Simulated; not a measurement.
**Choice of functional: SiC**

```
Si C
1.0
     0.00000    2.17400    2.17400
     2.17400    0.00000    2.17400
     2.17400    2.17400    0.00000
Si C
1 1
Direct
  0.00000 0.00000 0.00000
  0.75000 0.75000 0.75000
```

Atoms are numbered in the order listed.

The cell is COD entry 1010995, as deposited and not checked against the literature; nothing was relaxed. It is an old determination, and later ones may differ.

One fixed cell is solved with several functionals by full-potential LAPW, scalar-relativistically. A positive pressure means that the functional wants a larger cell.

Settings: a Γ-centred 16×16×16 k mesh, Fermi–Dirac smearing of 0.05 eV, basis error target 0.25 meV/atom, no spin polarisation.

```
setting  P (GPa)  gap over the k mesh and a high-symmetry path (eV)  lowest level at Γ above −25 eV, from the valence-band top or, without a gap, the Fermi level (eV)
    PBE     4.85                                               1.35                                                                                             -15.46
    LDA    -2.97                                               1.31                                                                                             -15.37
 PBEsol        ?                                                  ?                                                                                             -15.48
 r²SCAN     1.38                                               1.72                                                                                             -16.24
```

Q: What belongs in the row "PBEsol", column "P (GPa)"?

A: 1.30.

Q: Fill in "gap over the k mesh and a high-symmetry path (eV)" for the row "PBEsol".

A: 1.24.

Time and hardware: 4 timed runs behind this (inputs of 2 atoms) needed 13 to 39 s of wall time each, on one thread of Arm Neoverse V1 (where recorded). Launch command of the longest: `dft run input.yaml --threads 1 --pin off --max-ram 2048MiB --backend cpu --events-out ev --progress --plain --runs-dir out`. Some hosts were shared, so the times are rough. The program was a development build.
